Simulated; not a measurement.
The cell is a 6-atom cell of SrAgAs started from a crystallographic database; cell and atoms were relaxed with r2SCAN. Space group P6_3/mmc (No. 194), hexagonal; conventional cell a = 4.538 Å, c = 8.376 Å, 24.90 Å³ an atom. Sr is surrounded by 6 Ag at 3.35 Å and 6 As at 3.35 Å; Ag is surrounded by 3 As at 2.62 Å and 6 Sr at 3.35 Å; As is surrounded by 3 Ag at 2.62 Å and 6 Sr at 3.35 Å.

3 runs of the program on this cell differ in the functional (and in the settings that go with it). Levels are in eV from each run's valence top; v1 is the last filled band, c1 the first empty one.

Run A, mean stress 0.0 GPa (compression positive):

| point | v2 | v1 | c1 | c2 |
| --- | --- | --- | --- | --- |
| Γ | 0.00 | 0.00 | 0.10 | 0.78 |
| M | -1.93 | -1.84 | 0.55 | 0.87 |
| K | -1.77 | -1.77 | 1.83 | 1.83 |
| A | -0.47 | -0.47 | 0.73 | 0.73 |

Run B, mean stress -4.1 GPa (compression positive):

| point | v2 | v1 | c1 | c2 |
| --- | --- | --- | --- | --- |
| Γ | -0.52 | 0.00 | 0.00 | 0.33 |
| M | -1.82 | -1.75 | 0.21 | 0.51 |
| K | -1.67 | -1.67 | 1.48 | 1.48 |
| A | -0.49 | -0.49 | 0.26 | 0.26 |

Run C, mean stress +0.4 GPa (compression positive):

| point | v2 | v1 | c1 | c2 |
| --- | --- | --- | --- | --- |
| Γ | 0.00 | 0.00 | 0.36 | 1.20 |
| M | -2.09 | -1.97 | 0.84 | 1.17 |
| K | -1.90 | -1.90 | 2.18 | 2.18 |
| A | -0.52 | -0.52 | 1.11 | 1.11 |

Q: Match the runs to LDA, r2SCAN, HSE06.

A: A is r2SCAN, B is LDA, C is HSE06. In order of the gap: LDA none (overlap 0.07), r2SCAN 0.10, HSE06 0.36 eV. The stress vanishes for r2SCAN, which relaxed the cell.

No spin polarisation and no zero-point or thermal motion.

Spin-orbit coupling is left out.

The program warns that its thresholds are loose for a hybrid's stress.

Where bands overlap, v1 and c1 are numbered by the electron count and aren't everywhere filled or empty.

Gaps or overlaps of about a tenth of an eV are at the limit of these meshes: between the points read a gap can be smaller or closed.

The meshes of the hybrids are coarse, so their gaps aren't converged to the digits shown.

Cost: 6 timed runs behind this (inputs of 6 atoms) took 9.4 to 87 s of wall time each (median 13 s), on 2 threads of AMD EPYC 7R13 (Zen 3), plus one NVIDIA H100 GPU for one of the runs. Of these: r2SCAN single point, 9.4 s on 2 threads; LDA single point, 11 s on 2 threads; r2SCAN relaxation, 25 s on 2 threads; HSE06 single point, 87 s on one NVIDIA H100 GPU, with 2 threads. Each time covers all that its run computed. The hosts were shared with other jobs. The program was a development build.
